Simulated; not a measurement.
One structure, 3 elements: BeS, BeSe, BeTe

Plane-wave DFT with scalar-relativistic PAW potentials, cutoff 420 eV, Γ-centred meshes chosen by cell and gap, Gaussian smearing with energies taken to zero width. Every cell was relaxed (cell and atoms) in a run of its own, within the symmetry of its start. Functional: PBEsol.

All members share space group P6_3mc and the same sites; only the element on one set of sites changes (S, Se, Te). Members needn't be the stable form of their composition. Energies over the elements, where given, are against the elements' standard states in the same functional (H₂, N₂, O₂ and halogens uncorrected, Hg as a solid). The first member:

Space group P6_3mc (No. 186). a = 3.413 Å, b = 3.413 Å, c = 5.623 Å, α = 90.00°, β = 90.00°, γ = 120.00°
```
atom site symmetry x y z
  Be    2b       3m.  0.6667  0.3333  0.5006
   S    2b       3m.  0.3333  0.6667  0.3744
```

```tsv
compound	V (Å³/atom)	a (Å)	c (Å)	gap on mesh (eV)	energy over elements (eV/atom)
BeS	14.18	3.413	5.623	3.44	-1.094
BeTe	22.00	3.947	6.520	2.11	-0.347
```

Predict the member with Se.

V (Å³/atom) 16.88, a (Å) 3.615, c (Å) 5.964, gap on mesh (eV) 3.09, energy over elements (eV/atom) -0.797. Interpolating linearly in period between S and Te would give 18.09 Å³/atom (7.2 % too large) and a gap of 2.77 eV, with -0.720 eV/atom over the elements. Over the whole series the volume grows at each step down the group; the gap narrows; binding against the elements weakens. The p levels of the anion rise down the group and lift the valence band, the usual cause of such narrowing. Less electronegative, larger anions gain less from charge transfer and lattice energy, in line with the weaker binding.

Spin-orbit coupling is left out, which matters for the bands of heavy elements. An odd mesh misses points on the zone edge, so a gap read on it can be too wide.

Time and hardware: 7 timed runs behind this (inputs of 2 to 32 atoms) needed 3.1 to 38 s of wall time each (median 6.6 s), on 1 to 8 threads of Arm Neoverse V2 or Intel Xeon Platinum 8259CL (Skylake/Cascade Lake), where recorded. Launch command of the longest: `dft run input.yaml --threads 1 --pin off --max-ram 2560MiB --backend cpu --events-out ev --progress --plain --runs-dir out`. Some hosts were shared with other jobs. The program was a development build.
